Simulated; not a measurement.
The cell is COD entry 9008781, as deposited and not checked against the literature; nothing was relaxed. It differs from other determinations.

An input for ZrS and the output that it gave: DFT, PBE, all-electron LAPW, scalar-relativistic.

```yaml
crystal:
  lattice:
    - [0.0, 2.625, 2.625]
    - [2.625, 0.0, 2.625]
    - [2.625, 2.625, 0.0]
  atoms:
    - { symbol: Zr, position: [0.0, 0.0, 0.0] }
    - { symbol: S, position: [0.5, 0.5, 0.5] }
kpoints:
  mp_grid: { grid: [9, 9, 9] }
  band_path:
    path:
      - [0.0, 0.0, 0.0]
      - [0.5, 0.0, 0.5]
      - [0.625, 0.25, 0.625]
      - [0.375, 0.375, 0.75]
      - [0.0, 0.0, 0.0]
      - [0.5, 0.5, 0.5]
      - [0.5, 0.25, 0.75]
      - [0.5, 0.0, 0.5]
    npoints: 8
scf:
  occupations: { method: fermi_dirac, width: 0.03 }
hamiltonian:
  xc: pbe
  pseudopotentials: { kind: all_electron, lapw: { basis_error: 0.0005 } }
output:
  forces: true
  stress: true
  eigenvalues: true
  populations: true
  dos: { projected: true, de: 0.2, e_range: [-14, 8] }
```

What the program printed:

```
Zr: projections on atomic orbitals take those of the free atom 1s2 2s2 2p6 3s2 3p6 3d10 4s2 4p6 4d2 5s2, of charge +0.00 (hamiltonian.pseudopotentials.projection_atoms)
S: projections on atomic orbitals take those of the free atom 1s2 2s2 2p6 3s2 3p4, of charge +0.00 (hamiltonian.pseudopotentials.projection_atoms)
LAPW: plane waves up to 7.746 Å⁻¹, error target 5.0e-4 eV per atom; small_component_spin mean_spin; S in spheres of 1.187 Å, 14 of its electrons in bands, Dirac shells []; Zr in spheres of 1.438 Å, 28 of its electrons in bands, Dirac shells []
Engine: dft
Pseudopotentials: kind: all_electron
Pseudopotential: Zr, LAPW, valence charge 28, Koelling and Harmon's equation, gaussian nucleus
Pseudopotential: S, LAPW, valence charge 14, Koelling and Harmon's equation, gaussian nucleus
Functional definition: PBE
  parameter kappa = 0.804
  parameter beta = 0.06672455060314922
  exchange = pbe_x(kappa = kappa, mu = beta*pi^2/3)
  correlation = pbe_c(beta = beta)
Crystal: 2 atoms, lattice volume = 36.176 Å³
Basis set: ecut = 228.60731750111916 eV, 283 PW (Γ), exchange–correlation at level 2
Bands: 26, of which v1, the nominal top of the filled ones, is band 21 counted from 1 (20 counted from 0)
Symmetry: 48 space group operations
Space group: Fm-3m (ITA 225), of the structure as read, at distance tolerance 3.3e-5 Å
k-points: 35 of 729
Non-local potential: Zr, projectors of the file, none
Non-local potential: S, projectors of the file, none
Initial density: superposition of atomic densities (chi_scale 0.1, normalization cell, long waves kept (reshape's long-wave potential 0.00 eV rms))
Initial wavefunctions: plane waves of lowest kinetic energy (no species holds an atomic orbital)
Functional: x = pbe(κ = 0.804, μ = 0.2195149727645171), c = pbe(β = 0.06672455060314922)
iter 1 solved again at ethr=1.05e-3 eV; its pass at ethr=1.00e-1 eV (dr2=4.40e-1 eV) is discarded
SCF iter   1: F=—  HF=-108792.717229 eV  |F-HF|=—  |Δ(HF+E_count)|=         —  Δρ=2.60e-2  dr2=4.41e-1  ethr=1.05e-3  ⟨swp⟩=2.0  Hψ=5802  notcnv=0
preconditioner: auto → none  [insulator: Δε(μ)=0.118 eV  Ē_g=9.657 eV  σ=0.030 eV  W_gap=0.63  n_scr=14 (ndim 8)  ℏωp=19.5 eV  f_vac=0.000  D(μ)=1.35/eV (n_scr^D=14)  ε∞_Penn≈5.1]
iter 2 solved again at ethr=4.95e-5 eV; its pass at ethr=1.05e-3 eV (dr2=2.08e-2 eV) is discarded
SCF iter   2: F=—  HF=-108792.592186 eV  |F-HF|=—  |Δ(HF+E_count)|=   1.25e-1  Δρ=7.17e-3  dr2=2.09e-2  ethr=4.95e-5  ⟨swp⟩=2.0  Hψ=4854  notcnv=0
SCF iter   3: F=—  HF=-108792.566697 eV  |F-HF|=—  |Δ(HF+E_count)|=   2.55e-2  Δρ=3.77e-3  dr2=6.95e-3  ethr=4.95e-5  ⟨swp⟩=2.7  Hψ=2938  notcnv=0
SCF iter   4: F=—  HF=-108792.567326 eV  |F-HF|=—  |Δ(HF+E_count)|=         —  Δρ=3.83e-4  dr2=4.21e-5  ethr=1.66e-5  ⟨swp⟩=2.0  Hψ=2742  notcnv=0
the basis was enlarged: its passes take 486.3 KiB over the memory plan, 1 of 1 planned eigensolver slots
SCF iter   5: F=—  HF=-108792.567356 eV  |F-HF|=—  |Δ(HF+E_count)|=   3.06e-5  Δρ=4.10e-5  dr2=4.06e-7  ethr=1.00e-7  ⟨swp⟩=2.6  Hψ=2770  notcnv=0
SCF iter   6: F=-108792.567357 eV  HF=-108792.567357 eV  |F-HF|=1.46e-8  |Δ(HF+E_count)|=   9.82e-7  Δρ=5.77e-6  dr2=8.34e-9  ethr=9.65e-10  ⟨swp⟩=3.0  Hψ=2860  notcnv=0
SCF 1 converged in 6 iterations: F = -108792.567357 eV  dr2 = 8.34e-9
NSCF: frozen V_eff on 57 k-points
SCF converged after 6 iterations
Free energy (F): -108792.567357 eV
Harris-Foulkes:  -108792.567357 eV  (|F-HF|=1.46e-8)
Internal energy: -108792.563278 eV  (E = F + TS)
E sigma→0 (E₀):  -108792.565318 eV
Entropy (-TS):   -0.004080 eV (-2.040 meV/atom)
Fermi energy:    16.168122 eV
--- Per-component energies (eV) ---
  E_band       = -4560.827639
  E_kinetic    = 112060.250959
  E_xc         = -3811.371290
  E_electrostatic = -217041.442947  (all electrons and nuclei)
  E_smearing   = -0.004080  (= −TS)
  E_closure    = 0.000000  (closes the sum)
  E_atoms      = -108778.393982  (free atoms, spherical and without spin; not in F)
  Σ components = -108792.567357   (vs F -108792.567357, Δ=0.00e0)
  Basis errors (estimates in eV, not in F): energy 1.8e-4 per atom: plane waves 1.5e-4 (8.5e-5 summed), levels above the bands 4.7e-91, relativity 3.4e-8, radial functions 2.4e-5, core shells 3.1e-7; eigenvalues (radial functions only) 8.7e-7; not estimated: angular momenta, meshes, grids; target (lapw.basis_error) 5.0e-4; muffin-tin radii S 1.187 Å, Zr 1.438 Å
--- Forces (eV/Å), atoms counted from 1 ---
  atom   1  Zr    -0.00000000    -0.00000000    -0.00000000
  atom   2  S      0.00000000     0.00000000     0.00000000
  max |Σ_I F_I| component: 2.79e-30 eV/Å
--- Stress (GPa, compression-positive) ---
       -1.655190       0.000000       0.000000
        0.000000      -1.655190      -0.000000
        0.000000      -0.000000      -1.655190
  P = ⅓ Tr σ = -1.6552 GPa (-16.552 kbar)
--- Band table (eV; the first three rows and the last of 35) ---
  k-point 0: bands = ["-296.6996", "-296.6996", "-296.6996", "-191.2094", "-153.8600", "-153.8600", "-153.8481", "-153.8481", "-153.8481", "-135.9830", "-135.9830", "-135.9830", "-33.7991", "-11.7656", "-11.7656", "-11.7656", "0.3489", "12.6598", "12.6598", "12.6598", "14.8672", "14.8672", "14.8672", "15.5371", "15.5371", "18.0703"]
  k-point 1: bands = ["-296.6996", "-296.6996", "-296.6996", "-191.2094", "-153.8600", "-153.8600", "-153.8481", "-153.8481", "-153.8481", "-135.9830", "-135.9830", "-135.9830", "-33.7961", "-11.8073", "-11.7691", "-11.7691", "0.5022", "11.8194", "12.1199", "12.1199", "15.1256", "15.1256", "15.1630", "16.2981", "16.2981", "18.7535"]
  k-point 2: bands = ["-296.6996", "-296.6996", "-296.6996", "-191.2094", "-153.8600", "-153.8600", "-153.8481", "-153.8481", "-153.8481", "-135.9830", "-135.9830", "-135.9830", "-33.7884", "-11.9109", "-11.7781", "-11.7781", "0.9131", "10.3656", "11.2722", "11.2722", "15.6024", "15.7568", "15.7568", "17.8979", "17.8979", "20.0919"]
  k-point 34: bands = ["-296.6996", "-296.6996", "-296.6996", "-191.2094", "-153.8600", "-153.8600", "-153.8481", "-153.8481", "-153.8481", "-135.9830", "-135.9830", "-135.9830", "-33.7657", "-11.9779", "-11.9352", "-11.8741", "1.4998", "9.8139", "10.3873", "10.4088", "15.7868", "16.7202", "18.0001", "18.5267", "18.8427", "23.0333"]
--- Löwdin populations: 2 sites ---
  site symbol       q [e]
     0     Zr     39.6802
     1      S     16.1800
  spilling = 0.002496 (of n_electrons = 56.000000)
```

Time and hardware: the run behind this (2 atoms in its input) took 9.5 s (wall time) on one thread (processor not recorded). The program was a development build.
